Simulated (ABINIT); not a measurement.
SiO2:

```
CELL_PARAMETERS angstrom
4.91656 0.00000 0.00000
-2.45828 4.25786 0.00000
0.00000 0.00000 5.43163
ATOMIC_POSITIONS crystal
Si 0.46880 0.00000 0.66667
Si 0.53120 0.53120 0.00000
Si 0.00000 0.46880 0.33333
O 0.73144 0.14454 0.45218
O 0.85546 0.58690 0.11885
O 0.41310 0.26856 0.78551
O 0.26856 0.41310 0.21449
O 0.58690 0.85546 0.88115
O 0.14454 0.73144 0.54782
```

The cell comes from a database or a generator and needn't be the stable form of this composition.

Base run:

- Program: ABINIT 10.8.3 (patched build)
- Functional: LDA
- Potentials or basis: JTH PAW LDA v2.0
- Cutoff: 626 eV
- k mesh: 6 × 6 × 5
- Occupations: fermi-dirac, width 0.05 eV
- Spin: no spin polarisation

Its results: band gap on the k mesh 5.68 eV, indirect (least direct gap 6.00 eV); pressure -3.2 GPa; largest force 0.153 eV/Å.

Q: The run is repeated on the same cell with these changes: functional from LDA to PBE; potentials or basis from JTH PAW LDA v2.0 to JTH PAW PBE v2.0. What comes out?

A: Band gap on the k mesh 5.93 eV, indirect (least direct gap 6.23 eV); pressure 3.6 GPa; largest force 0.144 eV/Å.

Caveats: the atomic spheres overlap.

Wall-clock times with 9 atoms in the input: LDA band structure, 8.4 min; PBE band structure, 9.9 min. They ran on one thread of Arm Neoverse V1. Launch command: `abinit run.abi > log 2>&1`. This isn't a like-for-like benchmark. The hosts were shared with other jobs, which can slow a run.
